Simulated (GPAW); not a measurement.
The system is AlCu.

```
Cu Al
1.0
     2.99751    0.00000    0.00000
     0.00000    2.99751    0.00000
     0.00000    0.00000    2.99751
Cu Al
1 1
Cartesian
  1.4988 1.4988 1.4988
  0.0000 0.0000 0.0000
```

The cell comes from a database or a generator and needn't be the stable form of this composition.

| Item | Value |
| --- | --- |
| Program | GPAW 26.7.0 |
| Task | relaxation of cell and atoms |
| Functional | PBEsol |
| Dispersion | D3(BJ)+ATM |
| Potentials or basis | PAW data sets generated in the run's folder for this functional |
| Cutoff | 600 eV |
| Basis | pw |
| k mesh | 9 × 9 × 9 |
| Occupations | fermi-dirac, width 0.05 eV |
| Spin | no spin polarisation |

At the start: pressure -7.9 GPa; volume 13.47 Å³/atom.

How do energy, volume and symmetry change on relaxing?

Over 4 steps the energy falls by 22.5 meV/atom and the volume is 12.60 Å³/atom (-6.4 %); space group Pm-3m (No. 221, to 0.05 Å).

The path:
| step | energy change (eV) | largest force (eV/Å) | pressure (GPa) | volume (Å³) |
| --- | --- | --- | --- | --- |
| 1 | 0.0000 | 0.0000 | -7.88 | 26.93 |
| 2 | -0.0168 | 0.0000 | -6.42 | 26.55 |
| 3 | -0.0446 | 0.0000 | 0.77 | 25.06 |
| 4 | -0.0450 | 0.0000 | -0.06 | 25.21 |

Final structure:
```
Cu Al
1.0
     2.93202    0.00000    0.00000
     0.00000    2.93202    0.00000
     0.00000    0.00000    2.93202
Cu Al
1 1
Direct
  0.50000 0.50000 0.50000
  0.00000 0.00000 0.00000
```

Caveat: with this Cu data set, volumes or pressures lay over 1.5 % or 2 GPa off other programs in two to four cells of ten; the real-space grid changes only in steps as the cell moves; pairwise dispersion overbinds metals, which lowers pressure and volume.

Run time: the GPAW run behind this (2 atoms in its input) took 53 s of wall time on one thread of Arm Neoverse V1. The host was shared with other jobs, which can slow a run.
